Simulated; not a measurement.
A sound run on Mn (Im-3m), parallel moments (DFT, PBE, PAW with the program's default frozen-core files, scalar-relativistic):

```yaml
crystal:
  lattice:
    - [3.081, 0.0, 0.0]
    - [0.0, 3.081, 0.0]
    - [0.0, 0.0, 3.081]
  atoms:
    - { symbol: Mn, position: [0.0, 0.0, 0.0], spin: 4.0 }
    - { symbol: Mn, position: [0.5, 0.5, 0.5], spin: 4.0 }
magnetization:
  spin_polarized: true
kpoints:
  mp_grid: { grid: [9, 9, 9] }
scf:
  occupations: { method: fermi_dirac, width: 0.05 }
  lower_state_search: "off"
hamiltonian:
  xc: pbe
  pseudopotentials: { kind: paw }
output:
  forces: true
  stress: true
  eigenvalues: true
  populations: true
  write_density: true
  write_potential: true
  elf: true
  volumetric_format: npy
```

It converged in 14 iterations. Site moments (μB): Mn1 2.70, Mn2 2.70. Cell moment 5.50 μB. Pressure -16.00 GPa.

A copy of this input with one fault was run (output keys and an iteration cap apart), and the program printed:

```
Error: YAML parse error: error: line 25 column 1: unknown variant `2.5`, expected one of low, medium, high
  --> <input>:25:1
   |
23 |   eigenvalues: true
24 |   populations: true
25 | accuracy: 2.5
   | ^ unknown variant `2.5`, expected one of low, medium, high
```

What kind of fault is it?

It is a value of the wrong type:
```diff
+  max_iter: 100
+accuracy: 2.5
```
